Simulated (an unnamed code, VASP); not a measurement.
## One calculation of Ga3Se, two programs

```
Ga Se
1.0
     4.62084   -0.04432    0.00000
    -0.04432    4.62084    0.00000
     0.00000    0.00000    4.64886
Ga Se
3 1
Cartesian
  -0.0222 2.3104 2.2107
  2.3104 -0.0222 2.2107
  2.2883 2.2883 -0.0400
  0.0000 0.0000 0.2675
```

Alike in both runs: task single point; functional PBE; k mesh 8 × 8 × 8; occupations gaussian, width 0.1 eV; no spin polarisation.

|  | VASP | unnamed code |
| --- | --- | --- |
| version | VASP 6.6.1 | unnamed code |
| potentials or method | VASP PAW PBE potentials, release 64 (Ga_d, Se) | scalar-relativistic, plane waves, PAW |
| plane-wave cutoff (eV) | 520 | 420 |
| valence electrons in the cell | 45 | 55 |

```csv
,VASP,unnamed code,unnamed code less VASP
gap on the k mesh at the Fermi level (eV),none,none,-
pressure (GPa),-3.4,-3.5,-0.03
largest component of the traceless stress (GPa),0.09,0.09,0.000
rms of the force components (eV/Å),0.052,0.052,-0.0002
```

Atom by atom the forces differ by 0.002 eV/Å (rms over components). A gap of «none» marks a metal or a gap that the smearing closes. With one functional, cell and mesh, what is left measures potentials, basis and numerics. The two sets of potentials don't hold the same shells in valence.

Run times:

- unnamed code: 62 s of wall time on 1 thread (processor not recorded), started by `dft run input.yaml --threads 1 --pin off --max-ram 1331MiB --backend cpu --events-out ev --progress --plain --runs-dir out`.

Each time is that of a single run on a shared host, so it is rough. A time includes anything else that the run computed. The unnamed code was a development build.
